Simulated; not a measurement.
# LaB6: experiment and calculation

**What was measured.**

From a printed reference work (data compilation, original work of 1961), for a bulk crystal of LaB6: lattice constant a 4.1561 Å.

The calculation below tries to reproduce these values; the comparison stands at the end.

These are results of DFT PBE, scalar-relativistic, plane waves, PAW, not measurements.

Plane waves to 420 eV, a k mesh through Γ of 8×8×8 on the computed 7-atom cell and Gaussian smearing (0.10 eV); no spin polarisation.

Relaxed structure:

```cif
data_structure
_symmetry_space_group_name_H-M 'Pm-3m'
_symmetry_Int_Tables_number 221
_cell_length_a 4.1549
_cell_length_b 4.1549
_cell_length_c 4.1549
_cell_angle_alpha 90.000
_cell_angle_beta 90.000
_cell_angle_gamma 90.000
_cell_volume 71.73
loop_
_atom_site_label
_atom_site_type_symbol
_atom_site_symmetry_multiplicity
_atom_site_Wyckoff_symbol
_atom_site_fract_x
_atom_site_fract_y
_atom_site_fract_z
_atom_site_occupancy
La1 La 1 b 0.50000 0.50000 0.50000 1
B1 B 6 e 0.69983 0.00000 0.00000 1
```

```json
{
  "Space group": "Pm-3m (No. 221)",
  "Volume per atom": "10.25 Å³",
  "Formation energy from the elements' standard states (uncorrected)": "-0.561 eV/atom",
  "Kohn–Sham band gap": "none (metal)",
  "Density of states at the Fermi level": "0.9 states/eV per cell",
  "Orbital (Löwdin) character within 0.5 eV of the Fermi level": "B 2p 43 %, La 5d 30 %, La 4f 24 %",
  "Bulk modulus": "174 GPa",
  "Its pressure derivative": "3.7",
  "Bader charge by site (e)": "La (1 in the cell) 1.69, B (6 in the cell) -0.28"
}
```

Spin-orbit coupling is left out, which matters for the bands of heavy elements.

A measured lattice constant a of LaB6 is 4.1561 Å (a printed reference work (data compilation, original work of 1961)); the calculated 4.155 Å misses it by 0.0 %. The calculation is for 0 K without zero-point motion.

The cell was found by a structure search, and a cell as deposited in COD relaxes into it. Löwdin shares on free-atom orbitals overweight diffuse shells.

Wall-clock times with 7 atoms in the input, where recorded: PBE cell relaxation (3 runs), 3.2 to 8 s each; PBE single point, 40 s. They ran on one thread of Intel Xeon 6975P-C (Granite Rapids). Launch command: `dft run input.yaml --threads 1 --pin off --max-ram 2560MiB --backend cpu --events-out ev --progress --plain --runs-dir out`. Each time covers all that its run computed. The hosts were shared, so the times are rough. The program was a development build.
